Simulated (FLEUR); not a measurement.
# KCl (Sylvite) (Fm-3m) in FLEUR: a series of runs

One crystal, KCl (Sylvite), is run at these levels: LDA; tasks: equation of state.

Everything below comes from runs of FLEUR MaX-R8.1 (later development tree). Logs are shortened: lines on timing, memory, paths and dates and some standing lists are left out, and cuts for length are marked.

## (1) The crystal as given

It takes space group Fm-3m (No. 225, cubic). Conventional cell: a = 6.293 Å, b = 6.293 Å, c = 6.293 Å, α = 90.00°, β = 90.00°, γ = 90.00°. Around K (site symmetry m-3m) lie 6 Cl at 3.15 Å. Cl (site symmetry m-3m) is surrounded by 6 K at 3.15 Å.

## (2) Equation of state, LDA, 29.28 Å³/atom (volume scaled by 0.94)

File inp.xml:

```xml
<?xml version="1.0" encoding="UTF-8" standalone="no"?>
<fleurInput fleurInputVersion="0.39">
   <comment>
      KCl                                                                                                 
   </comment>
   <calculationSetup>
      <cutoffs Kmax="4.1" Gmax="12.7" GmaxXC="12.7" numbands="0"/>
      <scfLoop itmax="60" minDistance="0.00001" maxIterBroyd="15" imix="Anderson" alpha="0.05" precondParam="0.0" spinf="2.0" sdNocoIR="T"/>
      <coreElectrons ctail="T" frcor="F" kcrel="0" coretail_lmax="0"/>
      <xcFunctional name="vwn" relativisticCorrections="F"/>
      <magnetism jspins="1"/>
      <soc l_soc="F" theta="0.0" phi="0.0" spav="F"/>
      <expertModes spex="0" secvar="F"/>
      <geometryOptimization l_f="F" forcealpha="1.0" forcemix="BFGS" epsdisp="0.00001" epsforce="0.00001"/>
      <ldaU l_linMix="F" mixParam="0.05" spinf="1.0"/>
   </calculationSetup>
   <cell>
      <bzIntegration valenceElectrons="16.0" mode="hist" fermiSmearingEnergy="0.00183747">
         <kPointListSelection listName="default-1"/>
         <!-- k-points included here -->
         <xi:include xmlns:xi="http://www.w3.org/2001/XInclude" href="kpts.xml"> </xi:include>
      </bzIntegration>
      <!-- symmetry operations included here -->
      <xi:include xmlns:xi="http://www.w3.org/2001/XInclude" href="sym.xml"> </xi:include>
      <bulkLattice scale="0.9795861087">
         <bravaisMatrix>
            <row-1>    0.0000000000000000     5.9459665592701612     5.9459665592701612</row-1>
            <row-2>    5.9459665592701612     0.0000000000000000     5.9459665592701612</row-2>
            <row-3>    5.9459665592701612     5.9459665592701612     0.0000000000000000</row-3>
         </bravaisMatrix>
      </bulkLattice>
   </cell>
   <atomSpecies>
      <species name="Potassium (K)" element="K" atomicNumber="19">
         <mtSphere radius="2.66" gridPoints="879" logIncrement="0.014"/>
         <atomicCutoffs lmax="10" lnonsphr="10"/>
         <electronConfig flipSpins="F">
            <coreConfig>(1s1/2) (2s1/2) (2p1/2) (2p3/2)</coreConfig>
            <valenceConfig>(3s1/2) (3p1/2) (3p3/2) (4s1/2)</valenceConfig>
            <stateOccupation state="(4s1/2)" spinUp="0.500000" spinDown="0.500000"/>
         </electronConfig>
         <energyParameters s="4" p="3" d="3" f="4"/>
         <lo type="SCLO" l="0" n="3" eDeriv="0"/>
         <lo type="HELO" l="1" n="4" eDeriv="0"/>
         <lo type="HELO" l="1" n="4" eDeriv="1"/>
         <lo type="SCLO" l="2" n="3" eDeriv="2"/>
         <lo type="SCLO" l="3" n="4" eDeriv="2"/>
      </species>
      <species name="Chlorine (Cl)" element="Cl" atomicNumber="17">
         <mtSphere radius="2.5" gridPoints="879" logIncrement="0.014"/>
         <atomicCutoffs lmax="10" lnonsphr="10"/>
         <electronConfig flipSpins="F">
            <coreConfig>(1s1/2) (2s1/2) (2p1/2) (2p3/2)</coreConfig>
            <valenceConfig>(3s1/2) (3p1/2) (3p3/2)</valenceConfig>
            <stateOccupation state="(3p1/2)" spinUp="0.833333" spinDown="0.833333"/>
            <stateOccupation state="(3p3/2)" spinUp="1.666667" spinDown="1.666667"/>
         </electronConfig>
         <energyParameters s="3" p="3" d="3" f="4"/>
         <lo type="SCLO" l="0" n="3" eDeriv="2"/>
         <lo type="SCLO" l="1" n="3" eDeriv="2"/>
         <lo type="SCLO" l="2" n="3" eDeriv="2"/>
         <lo type="SCLO" l="3" n="4" eDeriv="2"/>
      </species>
   </atomSpecies>
   <atomGroups>
      <atomGroup species="Potassium (K)">
         <relPos label="                   1">.0000000000 .0000000000 .0000000000</relPos>
         <force calculate="T" relaxXYZ="TTT"/>
      </atomGroup>
      <atomGroup species="Chlorine (Cl)">
         <relPos label="                   2">1.000/2.000 1.000/2.000 1.000/2.000</relPos>
         <force calculate="T" relaxXYZ="TTT"/>
      </atomGroup>
   </atomGroups>
   <output dos="F" band="F" slice="F">
      <checks vchk="F" cdinf="F"/>
      <bandDOS minEnergy="-.5*Htr" maxEnergy="0.5*Htr" sigma="0.015" storeEVData="T"/>
      <vacuumDOS vacdos="F" integ="F" star="F" nstars="0" locx1="0.0" locy1="0.0" locx2="0.0" locy2="0.0" nstm="0" tworkf="0.0"/>
      <unfoldingBand unfoldBand="F" supercellX="1" supercellY="1" supercellZ="1"/>
      <plotting iplot="0" polar="F">
         <plot TwoD="T" vec1="  1.0  0.0  0.0" vec2="  0.0  1.0  0.0" vec3="  0.0  0.0  1.0" zero="  0.0  0.0  0.0" file="plot"/>
      </plotting>
      <chargeDensitySlicing numkpt="0" minEigenval="0.0" maxEigenval="0.0" nnne="0" pallst="F"/>
      <specialOutput eonly="F"/>
      <moessbauerParams electricFieldGradient="T" isomerShift="T" coreHyperfine="T" valenceHyperfine="T"/>
      <magneticCircularDichroism mcd="F" energyLo="-10.0" energyUp="0.0"/>
   </output>
  <!-- We include the file relax.xml here to enable relaxations (see documentation) -->
  <xi:include xmlns:xi="http://www.w3.org/2001/XInclude" href="relax.xml"> <xi:fallback/> </xi:include>
</fleurInput>
```

Potentials or basis: all-electron, FLAPW.

The run is started by

```
$ inpgen -f crystal.txt -profile fastHighL
$ # inp.xml edited to the form shown
$ fleur_MPI
```

What it wrote:

```text
Welcome to FLEUR        (www.flapw.de)
      MaX-Release 8.1          (www.max-centre.eu)

 ========== k-point set info ==========
 Selected k-point list: default-1
 k-point list type: mesh
 7 x 7 x 7
 Number of k points: 20

 ------------Calculation Setup---------------------------
 Number of MPI-tasks      :            1
 Number of PE/node        :            1
 Number of OMP-threads    :            1
 Most efficient MPI parallelization for:
           1           2           4           5          10          20
 Additional eigenvalue parallelization possible
 Number of basis functions:          541
 Approximate size of matrices (H+S) per k-point:         0.004 GB
 --------------------------------------------------------
 Iteration:     1   Distance:       4.27765593 me/bohr^3
 Iteration:     2   Distance:       3.77274655 me/bohr^3
 Iteration:     3   Distance:       1.54269896 me/bohr^3
 Iteration:     4   Distance:       0.94641298 me/bohr^3
 Iteration:     5   Distance:       0.34918059 me/bohr^3
 Iteration:     6   Distance:       0.12611872 me/bohr^3
 Iteration:     7   Distance:       0.03372352 me/bohr^3
 Iteration:     8   Distance:       0.01696413 me/bohr^3
 Iteration:     9   Distance:       0.01855771 me/bohr^3
 Iteration:    10   Distance:       0.00049804 me/bohr^3
 Iteration:    11   Distance:       0.00037696 me/bohr^3
 Iteration:    12   Distance:       0.00004102 me/bohr^3
 Iteration:    13   Distance:       0.00000298 me/bohr^3

 ********************************************************************
 Run finished successfully
 Stop message:
   all done
 ********************************************************************
```

out.xml (last iteration):

```text
<iteration numberForCurrentRun="   13" overallNumber="   13">
         <energyParameters units="Htr">
            <atomicEP atomType="1" spin="1" branch="4s" branchLowest="-0.94" branchHighest="2.08" value="0.1962788965"/>
            <atomicEP atomType="1" spin="1" branch="3p" branchLowest="-9.99" branchHighest="-0.29" value="-0.3946073882"/>
            <atomicEP atomType="1" spin="1" branch="3d" branchLowest="-9.99" branchHighest="0.71" value="0.3177435287"/>
            <atomicEP atomType="1" spin="1" branch="4f" branchLowest="-9.99" branchHighest="2.51" value="0.5418989314"/>
            <loAtomicEP atomType="1" spin="1" branch="3s" branchLowest="-12.64" branchHighest="-0.94" value="-0.9957584268"/>
            <heloAtomicEP atomType="1" spin="1" branch="4p" branchLowest="1.63" branchHighest="1.63" value="1.6299345077"/>
            <heloAtomicEP atomType="1" spin="1" branch="4p" branchLowest="1.63" branchHighest="1.63" value="1.6299345077"/>
            <loAtomicEP atomType="1" spin="1" branch="3d" branchLowest="-9.99" branchHighest="0.71" value="0.3176854096"/>
            <loAtomicEP atomType="1" spin="1" branch="4f" branchLowest="-9.99" branchHighest="2.51" value="0.5419010997"/>
            <atomicEP atomType="2" spin="1" branch="3s" branchLowest="-8.91" branchHighest="-0.24" value="-0.4570353230"/>
            <atomicEP atomType="2" spin="1" branch="3p" branchLowest="-6.70" branchHighest="0.31" value="-0.0370751735"/>
            <atomicEP atomType="2" spin="1" branch="3d" branchLowest="-9.99" branchHighest="1.13" value="0.3569711695"/>
            <atomicEP atomType="2" spin="1" branch="4f" branchLowest="-9.99" branchHighest="2.95" value="0.5425335100"/>
            <loAtomicEP atomType="2" spin="1" branch="3s" branchLowest="-8.91" branchHighest="-0.24" value="-0.4570353230"/>
            <loAtomicEP atomType="2" spin="1" branch="3p" branchLowest="-6.70" branchHighest="0.31" value="-0.0384040020"/>
            <loAtomicEP atomType="2" spin="1" branch="3d" branchLowest="-9.99" branchHighest="1.13" value="0.3569621838"/>
            <loAtomicEP atomType="2" spin="1" branch="4f" branchLowest="-9.99" branchHighest="2.95" value="0.5425363884"/>
         </energyParameters>
         <eigenvalues>
            <eigenvaluesAt spin="1" ikpt="1" k_x="0.00000000" k_y="0.00000000" k_z="0.00000000">
                      -0.9962496660       -0.4590188118       -0.3956475627       -0.3956475627       -0.3956475627
                      -0.0134511835       -0.0134511835       -0.0134511835        0.1687667898        0.2840280568
                       0.2840280568        0.2840280568        0.3189742017
            </eigenvaluesAt>
            <eigenvaluesAt spin="1" ikpt="2" k_x="0.00000000" k_y="0.00000000" k_z="0.14285714">
                      -0.9961375365       -0.4607218679       -0.3957309819       -0.3957309819       -0.3935045947
                      -0.0241891809       -0.0164292173       -0.0164292173        0.1881041437        0.2784093362
                       0.2940653987        0.2940653987        0.3302013656
            </eigenvaluesAt>
            <eigenvaluesAt spin="1" ikpt="3" k_x="0.00000000" k_y="0.00000000" k_z="0.28571429">
                      -0.9958851972       -0.4642162804       -0.3959168499       -0.3959168499       -0.3889952670
                      -0.0440683940       -0.0227620402       -0.0227620402        0.2280757266        0.2783700431
                       0.3221165356        0.3221165356        0.3599445210
            </eigenvaluesAt>
            <eigenvaluesAt spin="1" ikpt="4" k_x="0.00000000" k_y="0.00000000" k_z="0.42857143">
                      -0.9956824409       -0.4667582405       -0.3960641843       -0.3960641843       -0.3856105805
                      -0.0574405562       -0.0275283847       -0.0275283847        0.2536435747        0.2950088181
                       0.3604114522        0.3604114522        0.3931524002
            </eigenvaluesAt>
         </eigenvalues>
         <bandgap value="4.9584036543" units="eV"/>
         <sumValenceSingleParticleEnergies value="-5.4814461122" units="Htr"/>
         <FermiEnergy value="-0.0134511835" units="Htr"/>
         <valenceDensity>
            <mtCharges spin="1">
               <mtCharge atomType="1" total="7.8574674" s="2.0071286" p="5.7786914" d="0.0621166" f="0.0076215"/>
               <mtCharge atomType="2" total="6.3583456" s="1.8296012" p="4.5223164" d="0.0048808" f="0.0011494"/>
            </mtCharges>
            <spinDependentCharge spin="1" total="16.0000000" interstitial="1.7841871" mtSpheres="14.2158129"/>
            <totalCharge value="16.0000000000"/>
         </valenceDensity>
         <coreStates atomType="     1" atomicNumber=" 19" spin="1" kinEnergy="    568.9722267338" eigValSum="   -342.6832442993" lostElectrons=" 0.000000">
            <state n="1" l="0" j="0.5" energy="-128.7310280668" weight="1.0000000000"/>
            <state n="2" l="0" j="0.5" energy="-12.6434987294" weight="1.0000000000"/>
            <state n="2" l="1" j="0.5" energy="-10.0596985022" weight="1.0000000000"/>
            <state n="2" l="1" j="1.5" energy="-9.9536984256" weight="2.0000000000"/>
         </coreStates>
         <coreStates atomType="     2" atomicNumber=" 17" spin="1" kinEnergy="    442.7296440143" eigValSum="   -258.8563246819" lostElectrons=" 0.000002">
            <state n="1" l="0" j="0.5" energy="-100.4107532028" weight="1.0000000000"/>
            <state n="2" l="0" j="0.5" energy="-8.9112047365" weight="1.0000000000"/>
            <state n="2" l="1" j="0.5" energy="-6.7435248547" weight="1.0000000000"/>
            <state n="2" l="1" j="1.5" energy="-6.6813397735" weight="2.0000000000"/>
         </coreStates>
         <allElectronCharges>
            <spinDependentCharge spin="1" total="36.0000000" interstitial="1.7841888" mtSpheres="34.2158112"/>
            <totalCharge value="35.9999999962"/>
         </allElectronCharges>
         <moessbauerParams unitsHFF="kG" unitsIS="e/bohr^3" unitsEFG="Htr/bohr^2">
            <coreIsomerShift atomType="1" isTotal="5118.72753">
               <shell n="1" l="0" isomerShift="4726.87995"/>
               <shell n="2" l="0" isomerShift="390.81632"/>
               <shell n="2" l="1" isomerShift="1.03126"/>
            </coreIsomerShift>
            <coreIsomerShift atomType="2" isTotal="3545.13240">
               <shell n="1" l="0" isomerShift="3286.45679"/>
               <shell n="2" l="0" isomerShift="258.15362"/>
               <shell n="2" l="1" isomerShift="0.52200"/>
            </coreIsomerShift>
            <isomerShift atomType="1" nucleusRadius="0.0000802" averageDensity="5166.71078"/>
            <isomerShift atomType="2" nucleusRadius="0.0000776" averageDensity="3571.52932"/>
            <electricFieldGradient atomType="1" VXX="0.00000" VYY="0.00000" VZZ="0.00000" asymParam="0.00000">
            </electricFieldGradient>
            <electricFieldGradient atomType="2" VXX="0.00000" VYY="0.00000" VZZ="0.00000" asymParam="0.00000">
            </electricFieldGradient>
         </moessbauerParams>
         <totalEnergy                                    value="    -1060.9649530086" units="Htr">
            <sumOfEigenvalues                            value="     -607.0210150933">
               <coreElectrons value="-601.5395689812"/>
               <valenceElectrons value="-5.4814461122"/>
            </sumOfEigenvalues>
            <densityCoulombPotentialIntegral value="-1595.9287922716"/>
            <densityEffectivePotentialIntegral value="-1673.6775918402"/>
            <chargeDenXCDenIntegral value="-58.8007180462"/>
            <FockExchangeEnergyValence value="0.0000000000"/>
            <FockExchangeEnergyCore value="0.0000000000"/>
            <atomTypeDependentContributions atomType="1">
               <electronNucleiInteractionDifferentMTs value="713.2131255938"/>
               <MadelungTerm value="-5.3027345997"/>
            </atomTypeDependentContributions>
            <atomTypeDependentContributions atomType="2">
               <electronNucleiInteractionDifferentMTs value="548.5104432172"/>
               <MadelungTerm value="-3.8301121627"/>
            </atomTypeDependentContributions>
            <tkbTimesEntropy value="0.0000000000"/>
            <freeEnergy value="-1060.9649530086"/>
            <extrapolationTo0K value="-1060.9649530086"/>
         </totalEnergy>
         <densityConvergence units="me/bohr^3">
            <chargeDensity spin="1" distance="0.0000029773"/>
         </densityConvergence>
      </iteration>
```

It took 29 s on 1 thread of Arm Neoverse V2, shared host; peak memory 0.06 GiB.

Results:

| Property | Result |
| --- | --- |
| Free energy | -28870.3271 eV |
| Band gap on the k mesh | 4.96 eV, direct |
| Valence electrons inside the program's atomic spheres | K 7.86; Cl 6.36 (radii K 2.66, Cl 2.5 bohr) |

## (3) Equation of state, LDA, 29.90 Å³/atom (volume scaled by 0.96)

Changes to inp.xml since step 2:

```diff
@@ -24,3 +24,3 @@
       <xi:include xmlns:xi="http://www.w3.org/2001/XInclude" href="sym.xml"> </xi:include>
-      <bulkLattice scale="0.9795861087">
+      <bulkLattice scale="0.9864848297">
          <bravaisMatrix>
```

Potentials or basis: all-electron, FLAPW.

The run is started by

```
$ inpgen -f crystal.txt -profile fastHighL
$ # inp.xml edited to the form shown
$ fleur_MPI
```

Run time: 29 s. Hardware: 1 thread of Arm Neoverse V2, shared host; peak memory 0.06 GiB.

The run converged. Its results:

| Property | Result |
| --- | --- |
| Free energy | -28870.3182 eV |
| Band gap on the k mesh | 4.88 eV, direct |
| Valence electrons inside the program's atomic spheres | K 7.85; Cl 6.35 (radii K 2.66, Cl 2.5 bohr) |

## (4) Equation of state, LDA, 31.15 Å³/atom

Changes to inp.xml since step 3:

```diff
@@ -24,3 +24,3 @@
       <xi:include xmlns:xi="http://www.w3.org/2001/XInclude" href="sym.xml"> </xi:include>
-      <bulkLattice scale="0.9864848297">
+      <bulkLattice scale="1.0000000000">
          <bravaisMatrix>
```

The run is started by

```
$ inpgen -f crystal.txt -profile fastHighL
$ # inp.xml edited to the form shown
$ fleur_MPI
```

Run time: 32 s. Hardware: 1 thread of Arm Neoverse V2, shared host; peak memory 0.07 GiB.

It converged, with:

```
Free energy                                           : -28870.2923 eV
Band gap on the k mesh                                : 4.75 eV, direct
Valence electrons inside the program's atomic spheres : K 7.84; Cl 6.34 (radii K 2.66, Cl 2.5 bohr)
```

Caveat: an odd mesh through Γ misses points on the zone boundary, where band edges often lie.

## (5) Equation of state, LDA, 32.40 Å³/atom (volume scaled by 1.04)

Changes to inp.xml since step 4:

```diff
@@ -24,3 +24,3 @@
       <xi:include xmlns:xi="http://www.w3.org/2001/XInclude" href="sym.xml"> </xi:include>
-      <bulkLattice scale="1.0000000000">
+      <bulkLattice scale="1.0131594038">
          <bravaisMatrix>
```

The run is started by

```
$ inpgen -f crystal.txt -profile fastHighL
$ # inp.xml edited to the form shown
$ fleur_MPI
```

It took 33 s on 1 thread of Arm Neoverse V2, shared host; peak memory 0.07 GiB.

Results (log left out):

* Free energy: -28870.2577 eV
* Band gap on the k mesh: 4.62 eV, direct
* Valence electrons inside the program's atomic spheres: K 7.82; Cl 6.33 (radii K 2.66, Cl 2.5 bohr)

Caveat: an odd mesh through Γ misses points on the zone boundary, where band edges often lie.

## (6) Equation of state, LDA, 33.02 Å³/atom (volume scaled by 1.06)

Changes to inp.xml since step 5:

```diff
@@ -24,3 +24,3 @@
       <xi:include xmlns:xi="http://www.w3.org/2001/XInclude" href="sym.xml"> </xi:include>
-      <bulkLattice scale="1.0131594038">
+      <bulkLattice scale="1.0196128224">
          <bravaisMatrix>
```

Potentials or basis: all-electron, FLAPW.

The run is started by

```
$ inpgen -f crystal.txt -profile fastHighL
$ # inp.xml edited to the form shown
$ fleur_MPI
```

It took 34 s on 1 thread of Arm Neoverse V2, shared host; peak memory 0.06 GiB.

The run converged. Its results:

* Free energy: -28870.2379 eV
* Band gap on the k mesh: 4.56 eV, direct
* Valence electrons inside the program's atomic spheres: K 7.82; Cl 6.33 (radii K 2.66, Cl 2.5 bohr)

Caveat: an odd mesh through Γ misses points on the zone boundary, where band edges often lie.

## (7) Equation of state, LDA

Potentials or basis: all-electron, FLAPW.

No new run: the results of the series are fitted here.

What came out:

* Equilibrium volume: 28.03 Å³/atom (rough: see the caveat)
* Bulk modulus: 24 GPa (rough)

Energy against volume, from the lowest point:
| volume (Å³/atom) | energy (meV/atom) |
| --- | --- |
| 29.282 | 0.00 |
| 29.905 | 4.47 |
| 31.151 | 17.43 |
| 32.397 | 34.69 |
| 33.020 | 44.59 |

Caveat: the minimum lies near or beyond the end of the volumes run.
